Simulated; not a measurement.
# CdBr2: what symmetry allows forces and stress to be

```yaml
crystal:
  lattice:
    - [2.01373, 1.16263, 5.78527]
    - [-2.01373, 1.16263, 5.78527]
    - [0.00000, -2.32525, 5.78527]
  atoms:
    - { symbol: Cd, position: [0.00000, 0.00000, 0.00000] }
    - { symbol: Br, position: [0.23360, 0.23360, 0.23360] }
    - { symbol: Br, position: [0.76640, 0.76640, 0.76640] }
```

All numbers below come from DFT PBEsol, scalar-relativistic, plane waves, PAW.

Cutoff 420 eV; k points 9×9×9 on the computed 3-atom cell (Γ-centred); Gaussian smearing, width 0.02 eV; no spin polarisation.

This distorted cell has space group R-3m, with 12 operations.

Question: Without a calculation: in which directions can each atom feel a force?

Answer: A force must be left unchanged by every operation that keeps its atom in place, so it lies in the space that those operations leave fixed. Atoms that the group maps onto each other feel forces of one size.
```tsv
atom	site symmetry	operations at the site	equivalent to atom	allowed force (Cartesian)
Cd1	-3m	12	1	none
Br2	3m	6	2	along (0.00, 0.00, 1.00)
Br3	3m	6	2	along (0.00, 0.00, 1.00)
```

That leaves 1 independent force component of 9. A relaxation in this cell that keeps the symmetry moves the atoms in these directions alone.

Question: And the stress tensor?

Answer: It must be invariant under the point group, which leaves 2 independent components: yz, xz, xy vanish; xx = yy.

Question: Do the computed values obey this?

Answer: Yes. Forces (eV/Å):
```
Cd1  0.000  0.000  0.000
Br2  0.000  0.000  1.562
Br3  0.000  0.000 -1.562
```

Stress (GPa, compression positive, xx yy zz yz xz xy): -2.59 -2.59 -2.37 0.00 0.00 0.00. The program imposes the same operations on density, forces and stress, so this confirms the analysis and is no independent test of the calculation.

Cost: the PBEsol single point behind this (3 atoms in its input) took 13 s on one thread (processor not recorded). The command was `dft run input.yaml --threads 1 --pin off --max-ram 1331MiB --backend cpu --events-out ev --progress --plain --runs-dir out`. The program was a development build.
